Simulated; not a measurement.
# Convergence test, BRh

The calculation used an electronic-structure code, DFT PBE, scalar-relativistic, plane waves, PAW.

```
B Rh
1.0
     3.37707    0.00000    0.00000
    -1.68854    2.92463    0.00000
     0.00000    0.00000    4.09568
B Rh
2 2
Direct
  0.00000 0.00000 0.00000
  0.00000 0.00000 0.50000
  0.66667 0.33333 0.75000
  0.33333 0.66667 0.25000
```

```
plane-wave cutoff : 420 eV
occupation rule   : Gaussian smearing, 0.1 eV
spin treatment    : unpolarised
```

The atoms stay fixed while the k-point mesh is varied. ΔE is the energy extrapolated to zero smearing, less that of the reference run (21×21×14). The cell isn't necessarily relaxed at this level. The meshes are Γ-centred. Pressure is positive in compression.

Question: Tried: 3×3×1, 3×3×2, 6×6×4, 6×6×6, 9×9×6, 12×12×8, 15×15×10, 15×15×12, 18×18×14, 21×21×14. From which k-point mesh on does the energy per atom stay within 100, 10 and 1 meV of the reference?

Answer: 3×3×2 for 100 meV, 6×6×4 for 10 meV, 12×12×8 for 1 meV. The reference itself isn't shown to be converged.

```csv
mesh,ΔE (meV/atom),P (GPa),irreducible points
3×3×1,197,7.75,3
3×3×2,56.6,4.37,6
6×6×4,-3.96,3.23,21
6×6×6,-0.90,3.27,28
9×9×6,-1.26,3.25,48
12×12×8,-0.67,3.35,95
15×15×10,-0.16,3.36,162
15×15×12,0.21,3.37,189
18×18×14,0.18,3.38,296
21×21×14,0.00,3.37,384
```

Time and hardware: 10 timed runs behind this (PBE single point; inputs of 4 atoms) took 0.25 to 4 s of wall time each (median 0.91 s), on 2 threads (processor not recorded). The program was a development build.
